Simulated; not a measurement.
CsAu:

```
CELL_PARAMETERS angstrom
4.25800 0.00000 0.00000
0.00000 4.25800 0.00000
0.00000 0.00000 4.25800
ATOMIC_POSITIONS crystal
Au 0.00000 0.00000 0.00000
Cs 0.50000 0.50000 0.50000
```

```yaml
Program: an electronic-structure code
Task: single point
Functional: PBEsol
Potentials_or_basis: built-in PAW
Cutoff: "420 eV (not typed: the program's choice for these potentials)"
k_mesh: 6 × 6 × 6
Occupations: fermi-dirac, width 0.05 eV
Spin: no spin polarisation
```

On this cell: pressure -0.8 GPa; largest force zero by symmetry; band gap on the k mesh 0.89 eV, indirect (least direct gap 1.53 eV).

The same run follows on a disturbed copy (atoms moved at random, drawn with an rms of 0.05 Å):

```
Au Cs
1.0
     4.25800    0.00000    0.00000
     0.00000    4.25800    0.00000
     0.00000    0.00000    4.25800
Au Cs
1 1
Cartesian
  -0.0401 -0.0212 0.0146
  2.1362 2.1537 2.0852
```

What changes?

The energy moves by +1.4 meV/atom; pressure -0.8 GPa; largest force 0.066 eV/Å; band gap on the k mesh 0.91 eV, indirect (least direct gap 1.54 eV).

Forces on the atoms (eV/Å):
```
Au   0.035  0.034 -0.043
Cs  -0.035 -0.034  0.043
```

Caveats: spin-orbit coupling is left out, which moves the levels of the heavy elements; the PAW data sets come from PBE, with cores solved anew for the run's functional, which leaves a small shift of forces and pressure.

A k mesh can miss the band edges.

Of two timed runs behind this (PBEsol single point; inputs of 2 atoms), the shorter took 1.9 s of wall time and the longer 10 s, on one thread of Intel Xeon at 2.3 GHz. Launch command: `dft run input.yaml --threads 1 --pin off --max-ram 3584MiB --backend cpu --events-out ev --progress --plain --runs-dir out`. The hosts were shared, and the program was a development build.
